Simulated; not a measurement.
ScAg2:

```
CELL_PARAMETERS angstrom
-1.76913 1.76913 4.46321
1.76913 -1.76913 4.46321
1.76913 1.76913 -4.46321
ATOMIC_POSITIONS crystal
Ag 0.33336 0.33336 0.00000
Ag 0.66664 0.66664 0.00000
Sc 0.00000 0.00000 0.00000
```

The cell comes from a database or a generator and needn't be the stable form of this composition.

```yaml
Program: an electronic-structure code
Task: single point
Functional: PBE
Potentials_or_basis: built-in PAW
Cutoff: "420 eV (not typed: the program's choice for these potentials)"
k_mesh: 11 × 11 × 11
Occupations: fermi-dirac, width 0.05 eV
Spin: no spin polarisation
```

On this cell: pressure 1.9 GPa; largest force 0.024 eV/Å; band gap on the k mesh none (metal or under the smearing width).

The same run follows on a disturbed copy (atoms moved at random, drawn with an rms of 0.05 Å):

```xyz
3
Lattice="-1.7691 1.7691 4.4632 1.7691 -1.7691 4.4632 1.7691 1.7691 -4.4632" Properties=species:S:1:pos:R:3 pbc="T T T"
Ag    0.0305    0.0233    2.9988
Ag    0.0281   -0.0363    5.9073
Sc    0.0245    0.0316    0.0345
```

**Question.** What does the disturbed cell give?

**Answer.** The energy (extrapolated to zero smearing) moves by +7.8 meV/atom; pressure 2.2 GPa; largest force 0.494 eV/Å; band gap on the k mesh none (metal or under the smearing width).

Forces on the atoms (eV/Å):
```
Ag  -0.019 -0.067 -0.121
Ag  -0.007  0.289  0.401
Sc   0.026 -0.221 -0.280
```

Stress tensor (GPa, compression positive):
```
 2.32 -0.01  0.00
-0.01  2.23  0.23
 0.00  0.23  2.10
```

Timing: of two timed runs behind this (PBE single point; inputs of 3 atoms), the shorter took 4 s of wall time and the longer 42 s, on 2 threads of Intel Xeon at 2.7 GHz. Launch command: `dft run input.yaml --threads 2 --pin off --max-ram 5120MiB --backend cpu --events-out ev --progress --plain --runs-dir out`. The hosts were shared with other jobs. The program was a development build.
